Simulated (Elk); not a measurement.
Density of states of HfS2

```cif
data_structure
_symmetry_space_group_name_H-M 'P 1'
_symmetry_Int_Tables_number 1
_cell_length_a 3.6397
_cell_length_b 3.6397
_cell_length_c 6.0556
_cell_angle_alpha 90.000
_cell_angle_beta 90.000
_cell_angle_gamma 120.000
_cell_volume 69.47
loop_
_atom_site_label
_atom_site_type_symbol
_atom_site_fract_x
_atom_site_fract_y
_atom_site_fract_z
_atom_site_occupancy
Hf1 Hf 0.00000 0.00000 0.00000 1
S1 S 0.66667 0.33333 0.76395 1
S2 S 0.33333 0.66667 0.23605 1
```

The runs use the primitive cell with vectors (3.640, 0.000, 0.000), (-1.820, 3.152, 0.000), (0.000, 0.000, 6.056) Å, to which the k mesh refers.

Structure from Materials Project entry mp-985829 (possibly hypothetical), not relaxed further.

No spin–orbit coupling, which matters for the heavy atoms here.

All numbers below come from Elk 11.2.3 with local patches, DFT, PBE, all-electron APW+lo, Dirac cores, scalar-relativistic bands.

Numerical set-up: a Γ-centred 9×9×5 k mesh, Fermi–Dirac smearing of 0.0272 eV, R·Kmax = 8 on the mean sphere radius, lmax = 10, no spin polarisation; local orbitals for empty d or f shells were added to the species files; no run of a second program bears this one out, and levels, gaps and moments can depend on Elk's basis and start.

**Question.** Which of the resolved shells contributes most in the top eV of the valence band?

**Answer.** S p, with 51 % of all states there; Hf d follows with 3 %.

**Question.** Where is the centre of the filled Hf d states between -14 eV and the top of the filled states?

**Answer.** -3.17 eV from the valence-band top.

**Question.** Tabulate the density of states.

**Answer.** States per eV and cell, averaged over 0.6 eV, from -5.0 to 5.8 eV, with energies (bin centres) from the valence-band top; empty bins are left out. The partial columns, the largest 3 alone, are parts inside the muffin-tin spheres by angular momentum, or the part between the spheres (interstitial), summed over atoms of an element.
```csv
E (eV),total,interstitial,S p,Hf d
-4.8,0.49,0.26,0.15,0.03
-4.2,1.93,1.01,0.59,0.13
-3.6,2.66,1.36,0.88,0.23
-3.1,2.82,1.34,1.00,0.34
-2.5,4.26,1.83,1.63,0.66
-1.9,2.85,1.25,1.18,0.28
-1.3,3.04,1.32,1.41,0.16
-0.7,2.06,0.86,1.03,0.08
-0.2,0.64,0.25,0.35,0.01
0.4,0.01,0.00,0.00,0.00
1.0,0.07,0.03,0.01,0.03
1.6,1.21,0.49,0.12,0.53
2.1,2.07,0.78,0.18,1.00
2.7,1.17,0.40,0.13,0.59
3.3,1.96,0.61,0.23,1.04
3.9,3.27,0.86,0.22,2.05
4.5,0.63,0.16,0.03,0.42
5.0,1.27,0.47,0.12,0.53
5.6,3.05,1.07,0.35,1.32
```

Cost: the Elk run behind this (3 atoms in its input) took 2.1 min of wall time on one thread of Intel Xeon Platinum 8488C (Sapphire Rapids). Launch command: `OMP_NUM_THREADS=1 elk`. The host was shared with other jobs, which can slow a run.
